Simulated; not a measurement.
Runs of the program on NbRu. The structure is tetragonal, space group P4/mmm (No. 123). Conventional cell: a = 3.000 Å, b = 3.000 Å, c = 3.380 Å, α = 90.00°, β = 90.00°, γ = 90.00°. Ru (site symmetry 4/mmm) is surrounded by 8 Nb at 2.71 Å and 4 Ru at 3.00 Å. Nb (site symmetry 4/mmm) has 8 Ru at 2.71 Å and 4 Nb at 3.00 Å as nearest neighbours.

| task | level | spin | k mesh | cutoff (eV) | points for each segment of the path | mesh quality | gap on the mesh (eV) | pressure (GPa) |
| --- | --- | --- | --- | --- | --- | --- | --- | --- |
| projected density of states | PBEsol | off | 5 × 5 × 5 | 420 | - | coarse | none | 4.7 |
| projected density of states | HSE06 | off | 5 × 5 × 5 | 420 | - | coarse | none | 6.0 |
| projected density of states | PBE0 | off | 5 × 5 × 5 | 420 | - | coarse | none | (a) |
| projected density of states | LDA | off | 5 × 5 × 5 | 420 | - | coarse | none | -0.3 |
| band structure | r2SCAN | SOC, no magnetisation | 9 × 9 × 8 | 500 | 14 | not flagged | none | 9.9 |
| projected density of states | r2SCAN | off | 5 × 5 × 5 | 500 | - | coarse | none | 9.9 |
| projected density of states | r2SCAN0 | off | 5 × 5 × 5 | 500 | - | coarse | none | 4.7 |
| band structure | r2SCAN | off | 9 × 9 × 8 | 500 | 14 | not flagged | none | 9.8 |

Alike in all rows: potentials or basis built-in PAW; cell as given; smearing fermi-dirac 0.05 eV.

Problem. Fill in the values left out.

Solution. (a) 6.2.

Caveats: some runs use coarse meshes; the PAW data sets come from PBE, with cores solved anew for the run's functional, which leaves a small shift of forces and pressure; the density of states is complete only up to the lowest level of the last band computed (some runs); the thresholds are loose for stress (some runs).

A k mesh can miss the band edges, and rows without SOC leave out spin-orbit coupling on Nb, Ru.

A gap of «none» marks a metal or a gap under the smearing width.

Time and hardware: 8 timed runs behind this (inputs of 2 atoms) took 0.52 to 12 s of wall time each (median 4 s), on 2 threads of AMD EPYC 9R45 (Zen 5). Of these: r2SCAN band structure, 1.9 s; r2SCAN band structure with spin-orbit coupling, 11 s. Launch command: `dft run input.yaml --threads 2 --pin off --max-ram 5632MiB --backend cpu --events-out ev --progress --plain --runs-dir out`. Each time covers all that its run computed. The hosts were shared, and the program was a development build.
